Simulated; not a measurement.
# AlP: from pressures at one cell to lattice constants

```cif
data_structure
_symmetry_space_group_name_H-M 'F-43m'
_symmetry_Int_Tables_number 216
_cell_length_a 5.4510
_cell_length_b 5.4510
_cell_length_c 5.4510
_cell_angle_alpha 90.000
_cell_angle_beta 90.000
_cell_angle_gamma 90.000
_cell_volume 161.97
loop_
_atom_site_label
_atom_site_type_symbol
_atom_site_symmetry_multiplicity
_atom_site_Wyckoff_symbol
_atom_site_fract_x
_atom_site_fract_y
_atom_site_fract_z
_atom_site_occupancy
Al1 Al 4 a 0.00000 0.00000 0.00000 1
P1 P 4 c 0.25000 0.25000 0.25000 1
```

The runs use the primitive cell with vectors (0.000, 2.725, 2.725), (2.725, 0.000, 2.725), (2.725, 2.725, 0.000) Å, to which the k mesh refers.

It takes space group F-43m (No. 216, cubic). The conventional cell has a = 5.451 Å, b = 5.451 Å, c = 5.451 Å, α = 90.00°, β = 90.00°, γ = 90.00°. Al (site symmetry -43m) has 4 P at 2.36 Å as nearest neighbours. Around P (site symmetry -43m) lie 4 Al at 2.36 Å.

The cell is COD entry 9008831, as deposited and not checked against the literature; nothing was relaxed. It is an old determination, and later ones may differ.

All-electron LAPW, scalar-relativistic.

Settings: a Γ-centred 13×13×13 k mesh, Fermi–Dirac smearing of 0.03 eV, basis error target 0.25 meV/atom, no spin polarisation.

With PBE, a Birch–Murnaghan fit over five volumes gives V0 = 20.87 Å³/atom, B0 = 82.4 GPa and B0′ = 4.10. At the listed cell (20.25 Å³/atom) the functionals give these pressures:

| functional | P (GPa) |
| --- | --- |
| PBE | 2.68 |
| LDA | -0.87 |
| PBEsol | 0.89 |
| r²SCAN | 1.38 |

Problem. Taking the stiffness at this cell, B = B0 + B0′P = 93.4 GPa, to hold for all functionals, estimate each one's zero-pressure volume for this shape.

Solution. Murnaghan's form from the cell, V0 = V (1 − B0′P/B)^(−1/B0′), gives LDA 20.06, PBEsol 20.44, r²SCAN 20.56 Å³/atom, against 20.87 for PBE; in length, LDA -1.3 %, PBEsol -0.7 %, r²SCAN -0.5 % from PBE. Each functional's own stiffness differs, by 20 to 30 % at times, and the shifts of volume are uncertain by as much.

Time and hardware: 8 timed runs behind this (inputs of 2 atoms) needed 8.3 to 44 s of wall time each (median 12 s), on one thread (processor not recorded). The program was a development build.
